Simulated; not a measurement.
Here is a calculation.

Contents of input.yaml:

```yaml
crystal:
  lattice:
    - [2.9478741982, 0.0, 0.0]
    - [-1.4739370991, 2.5529339428, 0.0]
    - [0.0, 0.0, 13.851021]
  atoms:
    - { symbol: Zn, position: [0.6666666667, 0.3333333333, 0.156321] }
    - { symbol: Zn, position: [0.6666666667, 0.3333333333, 0.5] }
    - { symbol: Zn, position: [0.6666666667, 0.3333333333, 0.843679] }
    - { symbol: Zn, position: [0.0, 0.0, 0.0] }
    - { symbol: Mg, position: [0.0, 0.0, 0.32881] }
    - { symbol: Mg, position: [0.0, 0.0, 0.67119] }
hamiltonian:
  xc: pbesol
  pseudopotentials: { kind: paw }
kpoints:
  mp_grid: { grid: [10, 10, 2] }
scf:
  occupations: { method: gaussian, width: 0.1 }
output:
  forces: true
  stress: true
  eigenvalues: true
```

Potentials or basis: built-in PAW.

Launch:

```sh
$ dft run input.yaml --threads 2 --pin off --max-ram 5632MiB --backend cpu --events-out ev --progress --plain --runs-dir out
```

Q: What does it give for the largest force?

A: 0.106 eV/Å.

Q: Predict the pressure.

A: -2.8 GPa.

Q: What does it give for the band gap on the k mesh?

A: None (metal or under the smearing width).

Forces on the atoms (eV/Å):
```
Zn   0.000  0.000 -0.106
Zn   0.000  0.000  0.000
Zn   0.000  0.000  0.106
Zn   0.000  0.000  0.000
Mg   0.000  0.000 -0.062
Mg   0.000  0.000  0.062
```

Caveat: the PAW data sets come from PBE, with cores solved anew for the run's functional, which leaves a small shift of forces and pressure.
